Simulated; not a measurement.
## CsI (Pmmn), a vibration from a frozen displacement

Level of theory: DFT PBE, scalar-relativistic, plane waves, PAW. Settings: plane waves to 420 eV, k-mesh 4×4×4 (Γ-centred), Gaussian smearing 0.05 eV. Spin–orbit coupling is left out, which matters for the heavy elements here. No spin polarisation. Energies are free energies at this smearing, counted from the undisturbed cell; pressure is positive in compression.

Reference structure (as given, not relaxed at this level; it stands at 0.2 GPa; this rock-salt form isn't the usual structure):

```
Cs I
1.0
     5.52542    0.00000    0.00000
     0.00000    7.83305    0.00000
     0.00000    0.00000    5.49137
Cs I
2 2
Cartesian
  0.0000 0.0000 1.3279
  2.7627 3.9165 4.1635
  0.0000 3.9165 1.4406
  2.7627 0.0000 4.0507
```

Every Cs atom is moved by x along the Cartesian unit vector (0.000, 0.000, 1.000); the cell and all other atoms stay fixed. The cell's volume is 237.67 Å³; the moved atoms weigh 265.811 u together and the others 253.809 u. Some rows repeat others by symmetry and weren't run.

| x (Å) | ΔE (meV/cell) | total force on the moved atoms along the move (eV/Å) | pressure (GPa) |
| --- | --- | --- | --- |
| -0.2000 | 32.16 | 0.3258 | 0.2655 |
| -0.1750 | 24.55 | 0.2834 | 0.2429 |
| -0.1500 | 17.99 | 0.2416 | 0.2233 |
| -0.1250 | 12.46 | 0.2004 | 0.2067 |
| -0.1000 | 7.96 | 0.1597 | 0.1932 |
| -0.0750 | 4.47 | 0.1195 | 0.1827 |
| -0.0500 | 1.99 | 0.0795 | 0.1752 |
| -0.0250 | 0.50 | 0.0397 | 0.1707 |
| 0.0000 | 0.00 | 0.0000 | 0.1692 |
| 0.0250 | 0.50 | -0.0397 | 0.1707 |
| 0.0500 | 1.99 | -0.0795 | 0.1752 |
| 0.0750 | 4.47 | -0.1195 | 0.1827 |
| 0.1000 | 7.96 | -0.1597 | 0.1932 |
| 0.1250 | 12.46 | -0.2004 | 0.2067 |
| 0.1500 | 17.99 | -0.2416 | 0.2233 |
| 0.1750 | 24.55 | -0.2834 | 0.2429 |
| 0.2000 | 32.16 | -0.3258 | 0.2655 |

What frequency belongs to this motion?

The force constant is k = −dF/dx = 1.588 eV/Å², from the parabola through x = -0.0250, 0 and 0.0250. In every cell the moved atoms swing against the rest, so the mass is μ = m₁m₂/(m₁ + m₂) = 129.836 u, and ν̃ = 521.5 cm⁻¹ × √(|k|/μ) = 58 cm⁻¹. To first order in x, and within 1 %, the force on every atom lies along the move and, within each of the two groups, in proportion to the atom's mass, so this is itself a mode at the zone centre of this cell, taken without macroscopic field (the transverse frequency in a polar insulator).

How far does the harmonic law reach?

At x = -0.200 Å, kx²/2 = 31.76 meV against the computed 32.16 meV (+1.3 %): the well is still close to harmonic there.

Timing: 9 of the runs behind this (PBE single point; inputs of 4 atoms) took 3.7 to 4.7 s of wall time each (median 4.6 s), on one thread (processor not recorded). The program was a development build.
